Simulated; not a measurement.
Runs of the program on CSO. The structure is monoclinic, space group Cm (No. 8). Conventional cell: a = 5.201 Å, b = 7.256 Å, c = 4.245 Å, α = 90.00°, β = 102.67°, γ = 90.00°. S (site symmetry m) has 1 C at 1.56 Å as nearest neighbours. O (site symmetry m) has 1 C at 1.18 Å as nearest neighbours. C (site symmetry m) is surrounded by 1 O at 1.18 Å. The cell comes from a database or a generator and needn't be the stable form of this composition.

| task | level | potentials or basis | k mesh | cutoff (eV) | smearing | basis error allowed | gap on the mesh (eV) | pressure (GPa) | V0 of scaled cells (Å³/atom) | B0 (GPa) | largest force (eV/Å) |
| --- | --- | --- | --- | --- | --- | --- | --- | --- | --- | --- | --- |
| dielectric tensor | PBEsol | all-electron PAW datasets made for the crystal | 7 × 7 × 7 | 940 | fixed | - | 4.91 | - | - | - | - |
| band structure | r2SCAN | all-electron LAPW, scalar-relativistic | 7 × 7 × 7 | 786 | fermi-dirac 0.05 eV | 0.002 eV/atom | 5.37 | -1.7 | - | - | 1.69 |
| band structure | PBEsol | all-electron LAPW, non-relativistic | 7 × 7 × 7 | 786 | fermi-dirac 0.05 eV | 0.002 eV/atom | 4.91 | -0.6 | - | - | 1.01 |
| band structure | LDA | all-electron LAPW, scalar-relativistic | 7 × 7 × 7 | 790 | fermi-dirac 0.05 eV | 0.002 eV/atom | 4.78 | -2.2 | - | - | 1.40 |
| equation of state | PBEsol | all-electron LAPW, scalar-relativistic | 7 × 7 × 7 | - | fermi-dirac 0.05 eV | 0.001 eV/atom | - | - | (a) | 63 | - |
| single point | PBEsol | all-electron LAPW, scalar-relativistic | 4 × 4 × 4 | 786 | fermi-dirac 0.03 eV | 0.002 eV/atom | 4.92 | -0.7 | - | - | 1.01 |
| equation of state | r2SCAN | all-electron LAPW, scalar-relativistic | 7 × 7 × 7 | - | fermi-dirac 0.05 eV | 0.002 eV/atom | - | - | 25.35 | 67 | - |
| band structure | PBEsol | all-electron PAW datasets made for the crystal | 7 × 7 × 7 | 940 | fermi-dirac 0.05 eV | - | 4.91 | -0.7 | - | - | 1.01 |
| band structure | PBEsol | all-electron LAPW, scalar-relativistic | 7 × 7 × 7 | 786 | fermi-dirac 0.05 eV | 0.002 eV/atom | 4.91 | -0.7 | - | - | 1.01 |
| single point | PBEsol | all-electron LAPW, scalar-relativistic | 7 × 7 × 7 | 857 | fermi-dirac 0.05 eV | 0.001 eV/atom | 4.91 | -0.7 | - | - | 1.01 |
| phonons | PBEsol | all-electron LAPW, scalar-relativistic | 7 × 7 × 7 | 835 | fermi-dirac 0.05 eV | 0.002 eV/atom | 4.91 | - | - | - | 1.01 |
| equation of state | LDA | all-electron LAPW, scalar-relativistic | 7 × 7 × 7 | - | fermi-dirac 0.05 eV | 0.002 eV/atom | - | - | (b) | 66 | - |

Alike in all rows: no spin polarisation; cell as given.

Task: Fill in the values left out.

Result: (a) 25.78; (b) 25.14.

Caveats: forces of over 1 eV/Å show positions far from the minimum, so gaps and moduli don't describe the material at rest (some runs); an odd mesh through Γ misses points on the zone boundary, where band edges often lie (some runs); the cell was scaled at fixed shape and fractional positions, which overstates the stiffness of a crystal with free parameters, most of all of layers and chains (some runs).

Not every run made on this cell is shown here.

Time and hardware: 12 timed runs behind this needed 30 s to 28 min of wall time each (median 4.9 min), on 2 threads of various AMD EPYC, Arm Neoverse and Intel Xeon processors. For example: PBEsol single point (2 runs, 3 atoms), 30 s to 1.8 min each; PBEsol band structure (3 runs, 3 atoms), 80 s to 4.1 min each; LDA band structure (3 atoms), 4.9 min; PBEsol equation of state (3 atoms), 12 min; r2SCAN equation of state (3 atoms), 17 min; PBEsol phonon run, 28 min. Launch command of the longest: `dft run input.yaml --threads 2 --pin off --max-ram 8192MiB --backend cpu --events-out ev --progress --plain --runs-dir out`. The times give a sense of scale, and aren't a controlled comparison. The hosts were shared, so the times are rough. The program was a development build.
